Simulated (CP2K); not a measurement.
Input of a CP2K 2026.2 run:

File zro2_scf.inp:

```
&GLOBAL
  PROJECT zro2_scf
  RUN_TYPE ENERGY_FORCE
  PRINT_LEVEL LOW
&END GLOBAL
&FORCE_EVAL
  METHOD QS
  STRESS_TENSOR ANALYTICAL
  &DFT
    BASIS_SET_FILE_NAME BASIS_MOLOPT_UZH
    POTENTIAL_FILE_NAME POTENTIAL_UZH
    &MGRID
      CUTOFF 850
      REL_CUTOFF 60
      NGRIDS 5
    &END MGRID
    &QS
      METHOD GPW
      EPS_DEFAULT 1.0E-9
    &END QS
    &KPOINTS
      SCHEME MONKHORST-PACK 6 6 8
      GAMMA_CENTERED T
      SYMMETRY T
      SYMMETRY_BACKEND SPGLIB
    &END KPOINTS
    &SCF
      SCF_GUESS ATOMIC
      EPS_SCF 1.0E-6
      MAX_SCF 100
      ADDED_MOS 24
      CHOLESKY OFF
      EPS_EIGVAL 1.0E-7
      &DIAGONALIZATION ON
        ALGORITHM STANDARD
      &END DIAGONALIZATION
      &MIXING ON
        METHOD BROYDEN_MIXING
        ALPHA 0.4
        BETA 1.5
        NBUFFER 8
      &END MIXING
      &SMEAR ON
        METHOD FERMI_DIRAC
        ELECTRONIC_TEMPERATURE [K] 580.226
      &END SMEAR
    &END SCF
    &XC
      &XC_FUNCTIONAL
        &GGA_X_OPTX
        &END GGA_X_OPTX
        &GGA_C_LYP
        &END GGA_C_LYP
      &END XC_FUNCTIONAL
    &END XC
    &PRINT
      &KPOINTS ON
      &END KPOINTS
      &MULLIKEN ON
      &END MULLIKEN
      &MO ON
        ENERGIES T
        OCCUPATION_NUMBERS T
        &EACH
          QS_SCF 0
        &END EACH
        ADD_LAST NUMERIC
      &END MO
    &END PRINT
  &END DFT
  &SUBSYS
    &CELL
      A 4.8677074977 0.0000000000 0.0000000000
      B 0.0000000000 4.8677074977 0.0000000000
      C 0.0000000000 0.0000000000 3.2587998175
      PERIODIC XYZ
    &END CELL
    &COORD
      SCALED
      Zr  0.5000000000 0.5000000000 0.5000000000
      Zr  0.0000000000 0.0000000000 0.0000000000
      O   0.3055973300 0.6944026700 0.0000000000
      O   0.8055973300 0.8055973300 0.5000000000
      O   0.1944026700 0.1944026700 0.5000000000
      O   0.6944026700 0.3055973300 0.0000000000
    &END COORD
    &KIND Zr
      BASIS_SET DZVP-MOLOPT-PBE-GTH-q12
      POTENTIAL GTH-PBE-q12
    &END KIND
    &KIND O
      BASIS_SET DZVP-MOLOPT-PBE-GTH-q6
      POTENTIAL GTH-PBE-q6
    &END KIND
    &PRINT
      &ATOMIC_COORDINATES ON
      &END ATOMIC_COORDINATES
      &CELL ON
      &END CELL
    &END PRINT
  &END SUBSYS
  &PRINT
    &FORCES ON
    &END FORCES
    &STRESS_TENSOR ON
    &END STRESS_TENSOR
  &END PRINT
&END FORCE_EVAL
```

Potentials or basis: POTENTIAL_UZH Zr GTH-PBE-q12, O GTH-PBE-q6; DZVP-MOLOPT-PBE-GTH basis.

Launch:

```sh
$ OMP_NUM_THREADS=1 cp2k.psmp -i zro2_scf.inp -o zro2_scf.out
```

Question: What does it give for the pressure?

Answer: 4.6 GPa.

Question: What does it give for the band gap on the k mesh?

Answer: 3.69 eV, indirect (least direct gap 3.71 eV).

Question: What does it give for the largest force?

Answer: 0.123 eV/Å.

Stress tensor (GPa, compression positive):
```
4.47 0.00 0.00
0.00 4.47 0.00
0.00 0.00 4.84
```

Caveat: the potentials were made for another functional, which shifts forces and pressure; the basis of atomic orbitals isn't converged, which shifts pressures, moduli and gaps. A k mesh can miss the band edges.

Time and hardware: the OLYP single point behind this (6 atoms in its input) took 74 s (wall time) on one thread of Arm Neoverse V1. The host was shared, so the time is rough.
